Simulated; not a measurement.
SnAs: course of a relaxation

Computed with an electronic-structure code, DFT PBEsol, scalar-relativistic, plane waves, PAW. Run with 420 eV cutoff, 12×12×12 k-mesh, Gaussian smearing of 0.10 eV, no spin polarisation.

What was changed: relaxed at 1 GPa.

A cell with an odd number of electrons and no spin polarisation is a metal by construction and may be lower with spin.

Command:

```bash
dft run input.yaml --threads 1 --pin off --max-ram 2560MiB --backend cpu --events-out ev --progress --plain --runs-dir out
```

Input:

```yaml
crystal:
  lattice:
    - [0.0, 2.8468177756, 2.8468177756]
    - [2.8468177756, 0.0, 2.8468177756]
    - [2.8468177756, 2.8468177756, 0.0]
  atoms:
    - { symbol: Sn, position: [0.0, 0.0, 0.0] }
    - { symbol: As, position: [0.5, 0.5, 0.5] }
basis:
  ecutwfc: 420
kpoints:
  mp_grid: { grid: [12, 12, 12] }
hamiltonian:
  xc: pbesol
scf:
  occupations: { method: gaussian, width: 0.1 }
output:
  forces: true
  stress: true
  eigenvalues: true
  write_density: true
  write_potential: true
  elf: true
  volumetric_format: npy
relax:
  adjacent_minimum: "off"
  f_tol: 0.008
  max_steps: 50
  cell: { stress_tol: 0.08, p_target: 1.0 }
```

F is the free energy. Steps run on the plane waves of an earlier cell, but the last one, and at times one on the way, on a freshly chosen basis, so a repeated geometry can differ a little in energy. The relaxation lowers the enthalpy F + PV at the target pressure, so F itself can rise.

Steps:

```csv
step,F − F(1) (eV),largest force component (eV/Å),V (Å³/atom),P (GPa)
1,0.0000,0.000,23.072,0.72
2,0.0020,0.000,22.905,1.29
3,0.0008,0.000,22.990,1.00
4,0.0009,0.000,22.990,1.00
```

Relaxed structure:

```xyz
2
Lattice="0.0000 2.8435 2.8435 2.8435 0.0000 2.8435 2.8435 2.8435 0.0000" Properties=species:S:1:pos:R:3 pbc="T T T"
Sn    0.0000    0.0000    0.0000
As    2.8435    2.8435    2.8435
```

Symmetry: Fm-3m, No. 225, cubic system. Conventional cell: a = 5.687 Å, b = 5.687 Å, c = 5.687 Å, α = 90.00°, β = 90.00°, γ = 90.00°. Sn (site symmetry m-3m) has 6 As at 2.84 Å as nearest neighbours. Around As (site symmetry m-3m) lie 6 Sn at 2.84 Å.

The run converged. It took 24 s on 1 thread of Arm Neoverse N1 (shared host), peak memory 0.37 GiB.